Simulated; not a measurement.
# Li2O: stiffness from a series of strains

```xyz
3
Lattice="0.0000 2.3095 2.3095 2.3095 0.0000 2.3095 2.3095 2.3095 0.0000" Properties=species:S:1:pos:R:3 pbc="T T T"
Li    1.1547    1.1547    1.1547
Li    3.4642    3.4642    3.4642
O     0.0000    0.0000    0.0000
```

Atoms are numbered in the order listed.

The cell is COD entry 1011372, as deposited and not checked against the literature; nothing was relaxed.

All numbers below come from DFT, PBEsol, all-electron LAPW, scalar-relativistic.

The runs use a Γ-centred 9×9×9 k mesh, Fermi–Dirac smearing of 0.03 eV, basis error target 0.5 meV/atom, no spin polarisation.

The strain is applied along the Cartesian axes of the cell as listed (the other components stay zero). Fractional coordinates are held (clamped ions).

σ is the change of stress from the unstrained cell, whose pressure is -2.13 GPa (positive in compression); in σ tension is positive, so slopes are stress–strain coefficients at that pressure.

Only quantities that a quadratic follows smoothly over the whole series are listed; rougher ones are left out.

| εzz | σzz (GPa) | σxx (GPa) |
| --- | --- | --- |
| -0.0200 | -4.07 | -0.32 |
| -0.0100 | -2.01 | -0.14 |
| 0.0000 | 0.00 | 0.00 |
| 0.0200 | 3.86 | 0.21 |

Question: Fit the series and read off the stiffness at zero strain.

Answer: Least-squares fits y = p0 + p1 x + p2 x² to the rows give σzz (GPa): p1 = 198, p2 = -260; σxx (GPa): p1 = 13.2, p2 = -140. So C11 = 198 GPa and C12 = 13 GPa, which gives B = (C11 + 2 C12)/3 = 75 GPa.

Question: One run, at εzz = 0.0100, is withheld. Predict its row.

Answer: The fits give 1.96, 0.12; the run gave 1.95, 0.12.

Timing: 5 timed runs behind this (inputs of 3 atoms) took 4.9 to 6.7 s of wall time each (median 5 s), on one thread of Arm Neoverse V2 or Intel Xeon 6975P-C (Granite Rapids). Launch command: `dft run input.yaml --threads 1 --pin off --max-ram 4096MiB --backend cpu --events-out ev --progress --plain --runs-dir out`. The hosts were shared with other jobs. The program was a development build.
